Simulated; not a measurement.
# CuO (Cccm): settings compared

The runs below take CuO through density of states, with PBEsol, PBEsol+U.

All numbers are computed with an electronic-structure code; they aren't measurements. Logs are shortened: lines on timing, memory, paths and dates and some standing lists are left out, and cuts for length are marked.

**1. Starting point**

The structure is orthorhombic, space group Cccm (No. 66). The conventional cell has a = 3.982 Å, b = 4.307 Å, c = 5.156 Å, α = 90.00°, β = 90.00°, γ = 90.00°. Around Cu (site symmetry 2/m) lie 4 O at 1.95 Å. O (site symmetry 222) is surrounded by 4 Cu at 1.95 Å.

Measurements of this composition are mostly on another form, of space group No. 15.

**2. Density of states, PBEsol**

Input file input.yaml:

```yaml
crystal:
  lattice:
    - [1.990968, -2.15355, 0.0]
    - [1.990968, 2.15355, 0.0]
    - [0.0, 0.0, 5.155928]
  atoms:
    - { symbol: Cu, position: [0.5, 0.0, 0.0] }
    - { symbol: Cu, position: [0.0, 0.5, 0.5] }
    - { symbol: O, position: [0.5, 0.5, 0.25] }
    - { symbol: O, position: [0.5, 0.5, 0.75] }
kpoints:
  mp_grid: { grid: [9, 9, 5] }
scf:
  occupations: { method: fermi_dirac, width: 0.05 }
hamiltonian:
  xc: pbesol
  pseudopotentials: { kind: all_electron, lapw: { basis_error: 0.002 } }
output:
  forces: true
  stress: true
  eigenvalues: true
  dos: { projected: false, de: 0.1, e_range: [-20, 8] }
```

Potentials or basis: all-electron LAPW, scalar-relativistic.

Started as:

```console
> dft run input.yaml --threads 2 --pin off --max-ram 8192MiB --backend cpu --events-out ev --progress --plain --runs-dir out
```

Log:

```text
Warning: RAYON_NUM_THREADS=2 ignored (pool sized by the plan → 2); use --threads N
LAPW: plane waves up to 10.317 Å⁻¹, error target 2.0e-3 eV per atom; small_component_spin mean_spin; O in spheres of 0.874 Å, 8 of its electrons in bands, Dirac shells []; Cu in spheres of 1.078 Å, 19 of its electrons in bands, Dirac shells [] (how accurate: hamiltonian.pseudopotentials.lapw.basis_error, Limitations)
Engine: dft, aarch64-unknown-linux-gnu
Pseudopotentials: kind: all_electron
Pseudopotential: Cu, LAPW, valence charge 19, lapw/all_electron/scalar/gaussian/Cu, Koelling and Harmon's equation, gaussian nucleus
Pseudopotential: O, LAPW, valence charge 8, lapw/all_electron/scalar/gaussian/O, Koelling and Harmon's equation, gaussian nucleus
Functional definition: PBEsol
  exchange = pbesol_x
  correlation = pbesol_c
Crystal: 4 atoms, lattice volume = 44.214 Å³
Basis set: ecut = 405.52305352039053 eV, 817 PW (Γ), exchange–correlation at level 2
Bands: 33, of which v1, the nominal top of the filled ones, is band 27 counted from 1 (26 counted from 0)
Symmetry: 8 space group operations
Space group: Cccm (ITA 66), of the structure as read, at distance tolerance 3.5e-5 Å
k-points: 75 of 405
Non-local potential: Cu, projectors of the file, none
Non-local potential: O, projectors of the file, none
Initial density: superposition of atomic densities (chi_scale 0.1, normalization cell, long waves kept (reshape's long-wave potential 0.00 eV rms))
Initial wavefunctions: plane waves of lowest kinetic energy (no species holds an atomic orbital)
Functional: x = pbesol(κ = 0.804, μ = 0.12345679012345678), c = pbesol(β = 0.046)
iter 1 solved again at ethr=2.18e-2 eV; its pass at ethr=1.00e-1 eV (dr2=1.17e1 eV) is discarded
SCF iter   1: F=—  HF=-94082.842629 eV  |F-HF|=—  |Δ(HF+E_count)|=         —  Δρ=1.55e-1  dr2=1.18e1  ethr=2.18e-2  ⟨swp⟩=2.0  Hψ=16003  notcnv=0
preconditioner: auto → LDOS  [metal: Δε(μ)=0.008 eV  Ē_g=11.671 eV  σ=0.050 eV  W_gap=0.04  n_scr=16 (ndim 8)  ℏωp=32.6 eV  f_vac=0.013  D(μ)=5.79/eV (n_scr^D=86)  β→1.0]
SCF iter   2: F=—  HF=-94078.862187 eV  |F-HF|=—  |Δ(HF+E_count)|=    3.98e0  Δρ=9.13e-2  dr2=4.31e0  ethr=2.18e-2  ⟨swp⟩=2.0  Hψ=7426  notcnv=0
SCF iter   3: F=—  HF=-94078.108361 eV  |F-HF|=—  |Δ(HF+E_count)|=   7.54e-1  Δρ=5.86e-2  dr2=1.58e0  ethr=7.98e-3  ⟨swp⟩=2.1  Hψ=7582  notcnv=0
iter 4 solved again at ethr=7.50e-5 eV; its pass at ethr=2.92e-3 eV (dr2=4.05e-2 eV) is discarded
SCF iter   4: F=—  HF=-94076.659893 eV  |F-HF|=—  |Δ(HF+E_count)|=    1.45e0  Δρ=1.26e-2  dr2=4.05e-2  ethr=7.50e-5  ⟨swp⟩=2.0  Hψ=12668  notcnv=0
SCF iter   5: F=—  HF=-94076.686180 eV  |F-HF|=—  |Δ(HF+E_count)|=         —  Δρ=3.12e-3  dr2=2.95e-3  ethr=7.49e-5  ⟨swp⟩=2.0  Hψ=7575  notcnv=0
the basis was enlarged: its passes take 496.8 KiB over the memory plan, 2 of 2 planned eigensolver slots
SCF iter   6: F=—  HF=-94076.687520 eV  |F-HF|=—  |Δ(HF+E_count)|=   1.34e-3  Δρ=2.83e-4  dr2=3.87e-5  ethr=5.46e-6  ⟨swp⟩=2.0  Hψ=7161  notcnv=0
SCF iter   7: F=—  HF=-94076.687516 eV  |F-HF|=—  |Δ(HF+E_count)|=   4.10e-6  Δρ=4.49e-5  dr2=3.34e-7  ethr=7.16e-8  ⟨swp⟩=2.0  Hψ=7161  notcnv=0
SCF iter   8: F=-94076.687516 eV  HF=-94076.687516 eV  |F-HF|=7.79e-8  |Δ(HF+E_count)|=   2.34e-7  Δρ=1.40e-5  dr2=7.24e-8  ethr=6.19e-10  ⟨swp⟩=3.0  Hψ=7576  notcnv=0
SCF 1 converged in 8 iterations: F = -94076.687516 eV  dr2 = 7.24e-8
SCF converged after 8 iterations
Free energy (F): -94076.687516 eV
Harris-Foulkes:  -94076.687516 eV  (|F-HF|=7.79e-8)
Internal energy: -94076.668174 eV  (E = F + TS)
E sigma→0 (E₀):  -94076.677845 eV
Entropy (-TS):   -0.019342 eV (-4.835 meV/atom)
Fermi energy:    10.659053 eV
--- Per-component energies (eV) ---
  E_band       = -2910.020184
  E_kinetic    = 95600.194076
  E_xc         = -4053.933996
  E_electrostatic = -185622.928254  (all electrons and nuclei)
  E_smearing   = -0.019342  (= −TS)
  E_closure    = 0.000000  (closes the sum)
  E_atoms      = -94055.158867  (free atoms, spherical and without spin; not in F)
  Σ components = -94076.687516   (vs F -94076.687516, Δ=0.00e0)
  Basis errors (estimates in eV, not in F): energy 8.6e-4 per atom: plane waves 7.8e-4 (4.7e-4 summed), levels above the bands 3.7e-95, relativity 1.1e-7, radial functions 7.5e-5, core shells 5.9e-9; eigenvalues (radial functions only) 1.3e-5; not estimated: angular momenta, meshes, grids; target (lapw.basis_error) 2.0e-3; muffin-tin radii O 0.874 Å, Cu 1.078 Å
--- Forces (eV/Å), atoms counted from 1 ---
  atom   1  Cu    -0.00000000    -0.00000000     0.00000000
  atom   2  Cu    -0.00000000     0.00000000     0.00000000
  atom   3  O      0.00000000     0.00000000    -0.00000000
  atom   4  O      0.00000000    -0.00000000     0.00000000
  max |Σ_I F_I| component: 3.94e-31 eV/Å
--- Stress (GPa, compression-positive) ---
       -4.439190      -0.000000       0.000000
       -0.000000      -6.066116      -0.000000
        0.000000      -0.000000      -7.595138
  P = ⅓ Tr σ = -6.0335 GPa (-60.335 kbar)
--- Band table (eV; the first three rows and the last of 75) ---
  k-point 0: bands = ["-494.3025", "-494.3025", "-101.7071", "-101.7068", "-59.3469", "-59.3466", "-59.3138", "-59.3080", "-59.0364", "-59.0360", "-9.0890", "-7.7539", "2.4647", "5.1440", "5.3072", "6.9349", "7.2029", "7.2131", "7.3840", "7.6935", "8.1441", "8.2666", "8.3208", "8.3306", "8.3965", "8.8022", "11.2656", "11.4506", "12.0027", "16.6199", "17.8881", "23.8131", "25.0131"]
  k-point 1: bands = ["-494.3025", "-494.3025", "-101.7071", "-101.7068", "-59.3469", "-59.3467", "-59.3133", "-59.3086", "-59.0363", "-59.0360", "-8.9822", "-7.9087", "2.8565", "5.1702", "5.3053", "6.7526", "7.0318", "7.0329", "7.1253", "7.3828", "8.2708", "8.3333", "8.3880", "8.5564", "8.6314", "8.7062", "11.1076", "11.2743", "12.5258", "15.7227", "19.1219", "23.9350", "24.7298"]
  k-point 2: bands = ["-494.3025", "-494.3025", "-101.7070", "-101.7069", "-59.3468", "-59.3467", "-59.3118", "-59.3100", "-59.0362", "-59.0361", "-8.6861", "-8.2800", "3.9120", "5.2318", "5.2856", "5.3534", "6.8266", "6.8315", "7.2180", "7.3443", "8.3477", "8.3561", "8.3674", "8.5053", "9.0254", "9.0763", "10.8184", "10.9022", "13.5432", "14.6109", "21.1029", "23.1661", "24.3234"]
  k-point 74: bands = ["-494.3025", "-494.3025", "-101.7058", "-101.7058", "-59.3582", "-59.3574", "-59.3091", "-59.3087", "-59.0450", "-59.0445", "-7.8062", "-7.6517", "4.3758", "4.7554", "4.8202", "5.2039", "5.2968", "5.5026", "7.6982", "7.9409", "8.3507", "8.3773", "8.6642", "8.6739", "9.2343", "9.2760", "9.8473", "10.5978", "14.1288", "15.3198", "20.5181", "20.7994", "22.1407"]
```

Run time: 17 s. Hardware: 2 threads of Arm Neoverse V2, shared host; peak memory 0.58 GiB.

What came out:

```
Free energy            : -94076.6875 eV
Pressure               : -6.0 GPa
Band gap on the k mesh : none (metal or under the smearing width)
```

Stress tensor (GPa, compression positive):
```
-4.44  0.00  0.00
 0.00 -6.07  0.00
 0.00  0.00 -7.60
```

States per cell in windows of 0.5 eV (zero at the Fermi level; states under -8 eV left out):
| from (eV) | total |
| --- | --- |
| -8.0 | 0.14 |
| -7.5 | 0.40 |
| -7.0 | 1.44 |
| -6.5 | 1.42 |
| -6.0 | 2.02 |
| -5.5 | 2.67 |
| -5.0 | 1.16 |
| -4.5 | 1.38 |
| -4.0 | 1.17 |
| -3.5 | 1.07 |
| -3.0 | 3.54 |
| -2.5 | 6.69 |
| -2.0 | 4.22 |
| -1.5 | 0.79 |
| -1.0 | 0.58 |
| -0.5 | 1.12 |
| 0.0 | 1.22 |
| 0.5 | 0.96 |
| 1.0 | 0.02 |
| 1.5 | 0.02 |
| 2.0 | 0.06 |
| 2.5 | 0.13 |
| 3.0 | 0.25 |
| 3.5 | 0.59 |
| 4.0 | 0.95 |
| 4.5 | 0.30 |
| 5.0 | 1.22 |
| 5.5 | 0.40 |
| 6.0 | 0.08 |
| 6.5 | 0.01 |
| 7.0 | 0.10 |
| 7.5 | 0.17 |

Caveat: the run has no spin polarisation; semilocal functionals often make such compounds metallic where correlation or magnetic order opens a gap, which also shifts bond lengths; the density of states is complete only up to the lowest level of the last band computed.

**3. Density of states, PBEsol+U**

Edit input.yaml of step 2 so:

```diff
@@ -17,2 +17,6 @@
   pseudopotentials: { kind: all_electron, lapw: { basis_error: 0.002 } }
+  hubbard:
+    sites: [{ species: Cu, l: d, u_eff: 2 }]
+    double_counting: fll
+    projectors: ortho-atomic
 output:
@@ -22 +26,2 @@
   dos: { projected: false, de: 0.1, e_range: [-20, 8] }
+  hubbard: {}
```

Potentials or basis: all-electron LAPW, scalar-relativistic.

Started as:

```console
> dft run input.yaml --threads 2 --pin off --max-ram 8192MiB --backend cpu --events-out ev --progress --plain --runs-dir out
```

Log:

```text
Warning: RAYON_NUM_THREADS=2 ignored (pool sized by the plan → 2); use --threads N
Cu: projections on atomic orbitals take those of the free atom 1s2 2s2 2p6 3s2 3p6 3d10 4s1, of charge +0.00 (hamiltonian.pseudopotentials.projection_atoms)
O: projections on atomic orbitals take those of the free atom 1s2 2s2 2p4, of charge +0.00 (hamiltonian.pseudopotentials.projection_atoms)
LAPW: plane waves up to 10.317 Å⁻¹, error target 2.0e-3 eV per atom; small_component_spin mean_spin; O in spheres of 0.874 Å, 8 of its electrons in bands, Dirac shells []; Cu in spheres of 1.078 Å, 19 of its electrons in bands, Dirac shells [] (how accurate: hamiltonian.pseudopotentials.lapw.basis_error, Limitations)
Engine: dft, aarch64-unknown-linux-gnu
Pseudopotentials: kind: all_electron
Pseudopotential: Cu, LAPW, valence charge 19, lapw/all_electron/scalar/gaussian/Cu, Koelling and Harmon's equation, gaussian nucleus
Pseudopotential: O, LAPW, valence charge 8, lapw/all_electron/scalar/gaussian/O, Koelling and Harmon's equation, gaussian nucleus
Functional definition: PBEsol
  exchange = pbesol_x
  correlation = pbesol_c
Crystal: 4 atoms, lattice volume = 44.214 Å³
[... 48 lines left out ...]
  max |Σ_I F_I| component: 7.89e-31 eV/Å
--- Stress (GPa, compression-positive) ---
       -3.757014      -0.000000       0.000000
       -0.000000      -5.074447      -0.000000
        0.000000      -0.000000      -6.357530
  P = ⅓ Tr σ = -5.0630 GPa (-50.630 kbar)
--- Band table (eV; the first three rows and the last of 75) ---
  k-point 0: bands = ["-494.4227", "-494.4226", "-101.4690", "-101.4689", "-59.1121", "-59.1118", "-59.0889", "-59.0830", "-58.8015", "-58.8011", "-9.1675", "-7.8188", "2.2575", "4.8626", "5.0244", "6.3007", "6.6396", "6.9171", "7.1438", "7.1542", "7.5333", "7.5444", "7.6080", "7.6235", "8.0801", "8.2153", "11.0599", "11.2527", "11.9051", "16.6168", "17.8709", "23.8360", "25.0438"]
  k-point 1: bands = ["-494.4227", "-494.4226", "-101.4689", "-101.4688", "-59.1121", "-59.1119", "-59.0883", "-59.0836", "-58.8014", "-58.8011", "-9.0595", "-7.9751", "2.6414", "4.9017", "5.0382", "6.1712", "6.6124", "6.6519", "6.7704", "6.7710", "7.5514", "7.6152", "7.8883", "8.0125", "8.0931", "8.1217", "10.9051", "11.0777", "12.4380", "15.6971", "19.1197", "23.9562", "24.7517"]
  k-point 2: bands = ["-494.4227", "-494.4226", "-101.4688", "-101.4688", "-59.1120", "-59.1119", "-59.0869", "-59.0850", "-58.8013", "-58.8012", "-8.7603", "-8.3501", "3.6693", "4.9900", "5.0371", "5.0466", "6.4535", "6.4608", "6.5955", "6.6558", "7.5729", "7.5954", "7.7998", "7.9227", "8.5579", "8.6098", "10.6284", "10.7129", "13.4715", "14.5606", "21.1098", "23.1828", "24.3396"]
  k-point 74: bands = ["-494.4227", "-494.4227", "-101.4677", "-101.4676", "-59.1236", "-59.1227", "-59.0841", "-59.0837", "-58.8103", "-58.8098", "-7.8910", "-7.7536", "4.1291", "4.4489", "4.6439", "4.9759", "5.1138", "5.2495", "6.8968", "7.1470", "7.5958", "7.6330", "8.1141", "8.1564", "8.6587", "8.7299", "9.5901", "10.3889", "14.1522", "15.3510", "20.5438", "20.8098", "22.1555"]
Occupation matrices written to <dir>
--- Occupation matrices: 2 shells (run DFT+U table (ortho-atomic); ε = 2.48e-3) ---
  Cu0 d_3D: site group C2h (2/m)
  Cu0 d_3D -      Tr n = 4.7259  λ = 0.782 0.966 0.990 0.992 0.996  [yz 0.54 Bg(1.00) | xy 0.87 Ag(1.00) | 2× x2-y2 0.50 Ag(0.50) | z2 0.87 Ag(1.00)]
  Cu1 d_3D: site group C2h (2/m)
  Cu1 d_3D -      Tr n = 4.7259  λ = 0.782 0.966 0.990 0.992 0.996  [yz 0.54 Bg(1.00) | xy 0.87 Ag(1.00) | 2× x2-y2 0.50 Ag(0.50) | z2 0.87 Ag(1.00)]
  Tr n, λ and their labels are of the run-group-symmetrised matrices; stabiliser: 16 of 16 elements of G0×{1,Θ} (closed), max defect 3.1e-15 at τ = 5.3e-4
```

Wall time 25 s (2 threads of Arm Neoverse V2, shared host); peak memory 0.67 GiB.

Results:

| Property | Result |
| --- | --- |
| Free energy | -94075.7542 eV |
| Pressure | -5.1 GPa |
| Band gap on the k mesh | none (metal or under the smearing width) |

States per cell in windows of 1 eV (zero at the Fermi level; states under -8 eV left out):
| from (eV) | total |
| --- | --- |
| -8.0 | 0.49 |
| -7.0 | 2.93 |
| -6.0 | 4.84 |
| -5.0 | 2.61 |
| -4.0 | 6.02 |
| -3.0 | 8.94 |
| -2.0 | 2.30 |
| -1.0 | 1.66 |
| 0.0 | 2.17 |
| 1.0 | 0.04 |
| 2.0 | 0.15 |
| 3.0 | 0.56 |
| 4.0 | 1.40 |
| 5.0 | 1.71 |
| 6.0 | 0.16 |
| 7.0 | 0.18 |

Caveat: U is the effective U less J, on atomic orbitals that reach past the spheres; the run has no spin polarisation; U without spin polarisation on a metal has little footing; the density of states is complete only up to the lowest level of the last band computed.

**4. Density of states, PBEsol+U**

Edit input.yaml of step 3 so:

```diff
@@ -18,3 +18,3 @@
   hubbard:
-    sites: [{ species: Cu, l: d, u_eff: 2 }]
+    sites: [{ species: Cu, l: d, u_eff: 4 }]
     double_counting: fll
```

Started as:

```console
> dft run input.yaml --threads 2 --pin off --max-ram 8192MiB --backend cpu --events-out ev --progress --plain --runs-dir out
```

It took 24 s on 2 threads of Arm Neoverse V2, shared host; peak memory 0.67 GiB.

The run converged. Its results:

```yaml
Free_energy: -94074.8845 eV
Pressure: -3.9 GPa
Band_gap_on_the_k_mesh: none (metal or under the smearing width)
```

Stress tensor (GPa, compression positive):
```
-2.91  0.00  0.00
 0.00 -3.93  0.00
 0.00  0.00 -4.95
```

Levels at points of the mesh, in eV from the Fermi level:
```
           k point  band 24  band 25  band 26  band 27  band 28  band 29  band 30  band 31
(0.00, 0.00, 0.00)    -3.13    -2.56    -2.21     0.63     0.83     1.60     6.39     7.63
```

States per cell in windows of 1 eV (zero at the Fermi level; states under -8 eV left out):
```
from (eV)  total
     -8.0   0.67
     -7.0   3.07
     -6.0   5.07
     -5.0   4.24
     -4.0   8.30
     -3.0   6.34
     -2.0   0.50
     -1.0   1.83
      0.0   1.94
      1.0   0.02
      2.0   0.13
      3.0   0.49
      4.0   1.46
      5.0   1.66
      6.0   0.25
```

Caveat: U is the effective U less J, on atomic orbitals that reach past the spheres; the run has no spin polarisation; U without spin polarisation on a metal has little footing; the density of states is complete only up to the lowest level of the last band computed.

**5. Density of states, PBEsol+U**

Edit input.yaml of step 4 so:

```diff
@@ -18,3 +18,3 @@
   hubbard:
-    sites: [{ species: Cu, l: d, u_eff: 4 }]
+    sites: [{ species: Cu, l: d, u_eff: 6 }]
     double_counting: fll
```

Started as:

```console
> dft run input.yaml --threads 2 --pin off --max-ram 8192MiB --backend cpu --events-out ev --progress --plain --runs-dir out
```

Run time: 24 s. Hardware: 2 threads of Arm Neoverse V2, shared host; peak memory 0.67 GiB.

Results (log left out):

| Property | Result |
| --- | --- |
| Free energy | -94074.0743 eV |
| Pressure | -2.7 GPa |
| Band gap on the k mesh | none (metal or under the smearing width) |

Stress tensor (GPa, compression positive):
```
-1.90  0.00  0.00
 0.00 -2.65  0.00
 0.00  0.00 -3.40
```

Levels at points of the mesh, in eV from the Fermi level:
| k point | band 25 | band 26 | band 27 | band 28 | band 29 | band 30 |
| --- | --- | --- | --- | --- | --- | --- |
| (0.00, 0.00, 0.00) | -2.83 | -2.05 | 0.65 | 0.85 | 1.76 | 6.61 |

States per cell in windows of 1 eV (zero at the Fermi level; states under -8 eV left out):
```
from (eV)  total
     -8.0   0.66
     -7.0   3.13
     -6.0   5.54
     -5.0   8.01
     -4.0   4.65
     -3.0   5.75
     -2.0   0.45
     -1.0   1.62
      0.0   2.13
      1.0   0.06
      2.0   0.08
      3.0   0.34
      4.0   1.46
      5.0   1.23
      6.0   0.87
      7.0   0.09
```

Caveat: U is the effective U less J, on atomic orbitals that reach past the spheres; the run has no spin polarisation; U without spin polarisation on a metal has little footing; the density of states is complete only up to the lowest level of the last band computed.

**6. Density of states, PBEsol+U**

Edit input.yaml of step 5 so:

```diff
@@ -18,3 +18,3 @@
   hubbard:
-    sites: [{ species: Cu, l: d, u_eff: 6 }]
+    sites: [{ species: Cu, l: d, u_eff: 8 }]
     double_counting: fll
```

Potentials or basis: all-electron LAPW, scalar-relativistic.

Started as:

```console
> dft run input.yaml --threads 2 --pin off --max-ram 8192MiB --backend cpu --events-out ev --progress --plain --runs-dir out
```

Wall time 24 s (2 threads of Arm Neoverse V2, shared host); peak memory 0.66 GiB.

Results (log left out):

```yaml
Free_energy: -94073.3224 eV
Pressure: -1.2 GPa
Band_gap_on_the_k_mesh: none (metal or under the smearing width)
```

Stress tensor (GPa, compression positive):
```
-0.72  0.00  0.00
 0.00 -1.19  0.00
 0.00  0.00 -1.68
```

Levels at points of the mesh, in eV from the Fermi level:
| k point | band 24 | band 25 | band 26 | band 27 | band 28 | band 29 | band 30 | band 31 |
| --- | --- | --- | --- | --- | --- | --- | --- | --- |
| (0.00, 0.00, 0.00) | -2.81 | -2.80 | -1.89 | 0.66 | 0.87 | 1.94 | 6.85 | 8.06 |

States per cell in windows of 1 eV (zero at the Fermi level; states under -8 eV left out):
| from (eV) | total |
| --- | --- |
| -8.0 | 1.22 |
| -7.0 | 3.83 |
| -6.0 | 6.15 |
| -5.0 | 8.24 |
| -4.0 | 3.28 |
| -3.0 | 4.90 |
| -2.0 | 0.56 |
| -1.0 | 1.59 |
| 0.0 | 2.11 |
| 1.0 | 0.07 |
| 2.0 | 0.05 |
| 3.0 | 0.26 |
| 4.0 | 1.06 |
| 5.0 | 1.11 |
| 6.0 | 1.46 |
| 7.0 | 0.09 |

Caveat: U is the effective U less J, on atomic orbitals that reach past the spheres; the run has no spin polarisation; U without spin polarisation on a metal has little footing; the density of states is complete only up to the lowest level of the last band computed.

**7. The runs side by side**

| level | U | gap on the mesh (eV) | pressure (GPa) |
| --- | --- | --- | --- |
| PBEsol | - | none | -6.0 |
| PBEsol+U | Cu d U = 2 eV | none | -5.1 |
| PBEsol+U | Cu d U = 4 eV | none | -3.9 |
| PBEsol+U | Cu d U = 6 eV | none | -2.7 |
| PBEsol+U | Cu d U = 8 eV | none | -1.2 |

Alike in all rows: task density of states; potentials or basis all-electron LAPW, scalar-relativistic; no spin polarisation; cell as given; k mesh 9 × 9 × 5; cutoff (eV) 406; smearing fermi-dirac 0.05 eV; basis error allowed 0.002 eV/atom.

Every run on the cell as given and a fine mesh finds a metal. The pressure there spans -6.0 GPa (PBEsol) to -1.2 GPa (PBEsol+U); a positive pressure means that this level wants a larger cell, a negative one a smaller.

Caveats: the run has no spin polarisation; the density of states is complete only up to the lowest level of the last band computed; U is the effective U less J, on atomic orbitals that reach past the spheres (some runs); U without spin polarisation on a metal has little footing (some runs); semilocal functionals often make such compounds metallic where correlation or magnetic order opens a gap, which also shifts bond lengths (some runs).

Compare energies only between runs with the same functional and basis.
